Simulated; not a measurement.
## ZnCdSe2: what symmetry allows forces and stress to be

```xyz
4
Lattice="2.1233 1.2259 7.3673 -2.1233 1.2259 7.3673 0.0000 -2.4518 7.3673" Properties=species:S:1:pos:R:3 pbc="T T T"
Zn    0.0000    0.0000   11.0562
Cd    0.0000    0.0000    0.1167
Se    0.0000    0.0000    2.8459
Se    0.0000    0.0000   13.6084
```

Theory: DFT PBE, scalar-relativistic, plane waves, PAW.

Cutoff 420 eV; k points 12×12×12 on the computed 4-atom cell (Γ-centred); Gaussian smearing, width 0.05 eV; no spin polarisation.

This distorted cell has space group R3m, with 6 operations.

**Question.** Without a calculation: in which directions can each atom feel a force?

**Answer.** A force must be left unchanged by every operation that keeps its atom in place, so it lies in the space that those operations leave fixed. Atoms that the group maps onto each other feel forces of one size.
| atom | site symmetry | operations at the site | equivalent to atom | allowed force (Cartesian) |
| --- | --- | --- | --- | --- |
| Zn1 | 3m | 6 | 1 | along (0.00, 0.00, 1.00) |
| Cd2 | 3m | 6 | 2 | along (0.00, 0.00, 1.00) |
| Se3 | 3m | 6 | 3 | along (0.00, 0.00, 1.00) |
| Se4 | 3m | 6 | 4 | along (0.00, 0.00, 1.00) |

That leaves 4 independent force components of 12, tied by 1 condition that the forces sum to zero, so 3 remain. A relaxation in this cell that keeps the symmetry moves the atoms in these directions alone.

**Question.** And the stress tensor?

**Answer.** It must be invariant under the point group, which leaves 2 independent components: yz, xz, xy vanish; xx = yy.

**Question.** Do the computed values obey this?

**Answer.** Yes. Forces (eV/Å):
```
Zn1  0.000  0.000  0.081
Cd2  0.000  0.000 -0.463
Se3  0.000  0.000  0.021
Se4  0.000  0.000  0.361
```

Stress (GPa, compression positive, xx yy zz yz xz xy): -2.77 -2.77 -5.19 0.00 0.00 0.00. The program imposes the same operations on density, forces and stress, so this confirms the analysis and is no independent test of the calculation.

The PBE single point behind this (4 atoms in its input) needed 32 s on one thread (processor not recorded). The command was `dft run input.yaml --threads 1 --pin off --max-ram 1331MiB --backend cpu --events-out ev --progress --plain --runs-dir out`. The program was a development build.
